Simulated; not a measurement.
# MnBr₂ (P-3m1): one cell, several electronic states

Level of theory: PBEsol+U, U_eff = 3.0 eV (Dudarev form) on Mn d, fully localised double counting, scalar-relativistic datasets, 420 eV, PAW set soft_2 (made for PBE), 6×6×6 mesh, Gaussian smearing of 0.05 eV; plane-wave PAW code unnamed.

```yaml
crystal:
  lattice:
    - [3.82000, 0.00000, 0.00000]
    - [-1.91000, 3.30822, 6.19000]
    - [0.00000, 0.00000, 12.38000]
  atoms:
    - { symbol: Mn, position: [0.00000, 0.00000, 0.00000] }
    - { symbol: Br, position: [0.33333, 0.66667, 0.79167] }
    - { symbol: Br, position: [0.66667, 0.33333, 0.20833] }
    - { symbol: Mn, position: [0.00000, 0.00000, 0.50000] }
    - { symbol: Br, position: [0.33333, 0.66667, 0.29167] }
    - { symbol: Br, position: [0.66667, 0.33333, 0.70833] }
```

The structure is that of a cell as deposited in COD, unrelaxed. The cell shown is twice the primitive one, so that more magnetic patterns fit.

Cell and atoms stay fixed, and the cell was started in 6 ways, without spin–orbit coupling. The starts were built for 5 d electrons on Mn, a formal count that the converged states needn't keep. Starting moments of the plain starts: Mn1 5.00; Mn4 -5.00 μB (atoms counted from 1).

Energies count from the lowest free state found; constrained states (a lock kept on the moments, or spin off) can lie above or below free ones. A natural orbital (eigenvector of a shell's occupation matrix) is counted as filled above 0.75 (0.9 in a metal) and as partly filled from 0.35 up to that; ↑ and ↓ are the spin channels.

```tsv
state	reached from	ΔE (meV/atom)	gap (eV)	P (GPa)	cell spin moment (μB)	site spin moments (μB)	shell filling	Hubbard energy (eV/cell)	flags
1	random orbitals: random mixtures, one electron more (draw 7); from atoms, symmetry kept, no search; typed shells with each spin channel wholly full or empty (5+0 electrons), held for 5 iterations; 2 more	0.0	3.18	-0.1	0.00	Mn 4.51, -4.51	Mn 5↑ 0↓, 5.28 e; Mn 0↑ 5↓, 5.28 e	0.83	–
2	random orbitals: single harmonics, lower spin (4+1, 3+2 electrons) (draw 4)	483.5	1.41	-3.5	4.00	Mn 4.51, -1.01; Br 0.05, 0.06	Mn 5↑ 0↓, 5.28 e; Mn 2↑ 3↓, 5.61 e	1.29	possible saddle point, occupations loosely converged
```

The lowest free state (state 1) has 5 d electrons in filled orbitals, 5 of them unpaired, the high-spin filling, a gap of 3.18 eV. Its natural occupations are Mn1 spin up: 1.00 1.00 1.00 1.00 1.00; Mn1 spin down: 0.02 0.02 0.02 0.11 0.11; Mn4 spin up: 0.02 0.02 0.02 0.11 0.11; Mn4 spin down: 1.00 1.00 1.00 1.00 1.00. Since all bands are wholly filled or empty, the fractional occupations (0.11) come from mixing of the shell with the neighbours' orbitals (covalency), not from partly filled bands.

State 2 lies 483.5 meV/atom higher, or 2.90 eV per cell. It has a gap of 1.41 eV and a whole-number cell moment of 4 μB, as a collinear insulator must have; natural occupations Mn1 spin up: 1.00 1.00 1.00 1.00 1.00; Mn1 spin down: 0.02 0.02 0.02 0.11 0.11; Mn4 spin up: 0.03 0.09 0.16 0.99 0.99; Mn4 spin down: 0.16 0.21 0.99 0.99 1.00. The shells hold 5.45 electrons an ion in state 2 and 5.28 in state 1 with the same number of filled orbitals, so the difference is covalency, not valence. With J = 0 the Hubbard energy is (U/2) Σ λ(1 − λ), a penalty on fractional natural occupations. The sums Σ λ(1 − λ) over the cell's shells are 0.55 for state 1 and 0.86 for state 2, which at U/2 = 1.50 eV give 0.83 and 1.29 eV per cell. Of the difference of 2.90 eV per cell, the Hubbard term gives 0.46 eV and all other terms 2.45 eV, so the Hubbard term itself makes little of it, though U shapes both states. The other terms are taken on each state's own density, so they aren't the result of a run without U.

Every start opposed the Mn moments, so their parallel order wasn't tried.

Opposed moments on the two ions of this cell turn 4 of the 6 nearest magnetic neighbours at 3.82 Å against each other; some of these neighbours are also nearest neighbours of each other, so no collinear order can turn them all.

In the lowest free state the fixed cell carries forces up to 0.23 eV/Å; relaxing would change energies and could change the order of close states.

The lowest state found needn't be the ground state of this level of theory. U is one value of a scan, not fitted to this compound, so the states needn't resemble the real material's. A gap on the mesh alone may shrink between mesh points. Site moments are integrated in small spheres and here fall short of the shell's N↑ − N↓.

Run times: 11 timed runs behind this (inputs of 6 atoms) took 20 to 84 s of wall time each (median 43 s), on 4 threads of Arm Neoverse V1. Launch command: `dft run input.yaml --threads 4 --pin off --max-ram 6144MiB --backend cpu --events-out ev --progress --plain --runs-dir out`. The hosts were shared with other jobs. The program was a development build.
